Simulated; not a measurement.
Stress against strain in Re

```
CELL_PARAMETERS angstrom
0.00000 1.97500 1.97500
1.97500 0.00000 1.97500
1.97500 1.97500 0.00000
ATOMIC_POSITIONS crystal
Re 0.00000 0.00000 0.00000
```

The geometry is COD entry 1534939, unchecked; take it as a test cell.

No spin–orbit coupling, which matters for the heavy atoms here.

Computed with an electronic-structure code, DFT, PBE, all-electron LAPW, scalar-relativistic.

Numerical set-up: a Γ-centred 14×14×14 k mesh, Fermi–Dirac smearing of 0.03 eV, basis error target 1 meV/atom, no spin polarisation.

The strain is applied along the Cartesian axes of the cell as listed (the other components stay zero). Fractional coordinates are held (clamped ions).

σ is the change of stress from the unstrained cell, whose pressure is -9.03 GPa (positive in compression); in σ tension is positive, so slopes are stress–strain coefficients at that pressure. In a metal the k mesh adds noise.

Only quantities that a quadratic follows smoothly over the whole series are listed; rougher ones are left out.

```tsv
εzz	σzz (GPa)	σxx (GPa)
-0.0300	-14.64	-8.45
-0.0100	-4.38	-2.71
0.0000	0.00	0.00
0.0100	4.44	2.46
0.0200	8.76	4.65
0.0300	13.20	6.54
```

Fit the series and read off the stiffness at zero strain.

Least-squares fits y = p0 + p1 x + p2 x² to the rows give σzz (GPa): p1 = 460, p2 = -880; σxx (GPa): p1 = 251, p2 = -1000. So C11 = 460 GPa and C12 = 251 GPa, which gives B = (C11 + 2 C12)/3 = 321 GPa.

One run, at εzz = -0.0200, is withheld. Predict its row.

The fits give -9.51, -5.45; the run gave -9.25, -5.49.

Run times: 7 timed runs behind this needed 5.5 to 28 s of wall time each (median 15 s), on one thread of Arm Neoverse V2 or Intel Xeon 6975P-C (Granite Rapids), where recorded. Launch command of the longest: `dft run input.yaml --threads 1 --pin off --max-ram 3072MiB --backend cpu --events-out ev --progress --plain --runs-dir out`. Some hosts were shared, so the times are rough. The program was a development build.
